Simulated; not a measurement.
# AgAu: how the free axis answers a strain

AgAu, P-6m2, a = 2.870 Å, c = 4.718 Å. The structure is a Materials Project entry; whether it is the stable form wasn't checked. The program: PBEsol, PAW, 420 eV, Γ-centred 18×18×10 mesh on 2 atoms, Gaussian smearing 0.10 eV; no spin polarisation. Series: biaxial strain in the a-b plane, c and atoms relaxed; x is the strain in per cent. y is the change of c in per cent of 4.718 Å.

| x (%) | y (%) |
| --- | --- |
| -4.5 | ? |
| -3.0 | 3.46 |
| -1.5 | 1.62 |
| 0.0 | 0.00 |
| 1.5 | -1.45 |
| 3.0 | -2.79 |
| 4.5 | -4.00 |

Q: Fit y = c1 x + c2 x² to the other rows, say what c1 measures, and predict the missing y.

A: Least squares on the rows shown. y = −1.042 x + 0.03496 x². With no stress along c, c1 = −2C13/C33 = -1.042. At x = -4.5 the fit asked for gives 5.40 %. The run gave 5.12 %, so the fit is 0.28 % too high, 3.1 % of the span of the series, against an rms of 0.02 % on the fitted rows. The row lies outside the fitted range. With a term in x³ added, a fit to the same known rows predicts 5.53 %, further off still.

Spin–orbit coupling is left out, which can shift energies with elements as heavy as these.

Wall times with 2 atoms in the input, where recorded: PBEsol single point, 12 s; PBEsol cell relaxation (6 runs), 27 to 38 s each. They ran on one thread (processor not recorded). Each time covers all that its run computed. The program was a development build.
